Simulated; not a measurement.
## LaAs (rocksalt structure), explained

**What was measured.** A cell as deposited of cubic LaAs (space group Fm-3m), temperature not stated, from the Crystallography Open Database (1993), has a = 6.151 Å and 29.09 Å³/atom.

Computed with an electronic-structure code (plane waves, PAW, 420 eV cutoff): PBE, scalar-relativistic, no spin polarisation, 10×10×10 k-mesh, Gaussian smearing of 0.05 eV. The datasets are the program's generated set soft_2.

The start was a prototype's sites filled with these elements; the Crystallography Open Database holds the compound in this structure.

The relaxed structure (symmetry read at 0.01 Å). The structure is cubic, space group Fm-3m (No. 225). The conventional cell has a = 6.195 Å, b = 6.195 Å, c = 6.195 Å, α = 90.00°, β = 90.00°, γ = 90.00°. La (site symmetry m-3m) is surrounded by 6 As at 3.10 Å. As (site symmetry m-3m) is surrounded by 6 La at 3.10 Å. (Shells end 15 % past the nearest neighbour.)

Problem. Should it be a metal or an insulator?

Solution. Formal charges La³⁺, As³⁻ balance and leave closed shells on every ion, yet the run finds no gap: the anions' valence bands overlap the cations' empty bands by 0.2 eV on the mesh. Semilocal functionals make gaps too small, by up to about 1 eV in such compounds, so the real crystal may have a narrow gap or be a semimetal.

Problem. How ionic is it?

Solution. Bader charges against formal ones: La +1.58 (+3), As −1.58 (−3). The cations give up 53 % of the formal charge; Bader charges stay under formal ones because the anions' density reaches into the cations' basins, the more so the higher the formal charge and the softer the anion.

Problem. How stiff is it, in energy terms?

Solution. B0·V0 = 64.9 GPa × 29.72 Å³ = 12.04 eV/atom sets the scale: near the minimum ΔE ≈ ½ B0 V0 x², with x = V/V0 − 1, and a pressure of 0.6 GPa squeezes the volume by about 1 %. At the ends of the curve: x = −5.5 % predicts 18.2 meV/atom and the run gives 20.0; x = +10.0 % predicts 60.3 meV/atom and the run gives 51.4. The curve is steeper than the parabola on the compressed side and flatter on the expanded side: the bulk modulus rises with pressure.

All results together:

```
Volume                                                : 29.72 Å³/atom
Band gap                                              : zero (semimetal)
Density of states at the Fermi level                  : about 0.03 states/(eV·atom) (so small a value isn't resolved on this mesh)
Bader charges                                         : La 1.58; As -1.58 e
f electrons (orthogonalised atomic orbitals)          : La 0.19
Formation energy from the elements (0 K, uncorrected) : -1.57 eV/atom
Bulk modulus (Birch–Murnaghan)                        : 65 GPa
Pressure derivative B0′                               : 4.0
```

**Against experiment.** PBE gives 6.195 Å and 29.72 Å³/atom, +2.2 % in volume (+0.7 % in length) from the database's cell. PBE usually overestimates volumes by a few per cent.

Scalar-relativistic only: spin–orbit splittings of the heavy atoms' levels are missing.

Run times: 8 of the runs behind this (PBE single point; inputs of 2 atoms) took 0.96 to 7.2 s of wall time each (median 1.2 s), on 2 threads of Intel Xeon Platinum 8488C (Sapphire Rapids). Launch command: `dft run input.yaml --threads 2 --pin off --max-ram 3072MiB --backend cpu --events-out ev --progress --plain --runs-dir out`. The hosts were shared with other jobs. The program was a development build.
